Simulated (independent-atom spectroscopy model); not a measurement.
**NaTeH₆O₆F: core-loss edges**

Material: NaTeH₆O₆F, density 3.113 g/cm³ (from a DFT-relaxed cell). Simulated for a thin specimen: atoms × partial cross section (first Born approximation, Dirac-Hartree-Slater continuum), single scattering, no white lines or giant resonances. Listed are K, p, d and f edges from 35 to 3200 eV; where a pair is split by more than 0.35 of the window only the lower edge is given, and overlap of windows is ignored.

Conditions: 300 keV beam, collection semi-angle 20 mrad, window 100 eV.

```tsv
edge (eV)	assignment	relative intensity	cross section (b)
40	Te N4,5	100.0	593000
103	Te N2,3	3.5	20700
532	O K	1.6	1610
573	Te M4,5	1.8	10700
685	F K	0.16	959
821	Te M3	0.12	734
1071	Na K	0.061	361
```

Problem. How do the shares of the listed intensity compare with the atomic fractions?

Solution. Te: 98.3 % of the intensity, 6.7 % of the atoms; O: 1.5 % of the intensity, 40.0 % of the atoms; F: 0.2 % of the intensity, 6.7 % of the atoms; Na: 0.1 % of the intensity, 6.7 % of the atoms. Partial cross sections fall steeply with edge energy. No peak is listed for H (not excited, outside the range or under the cut).
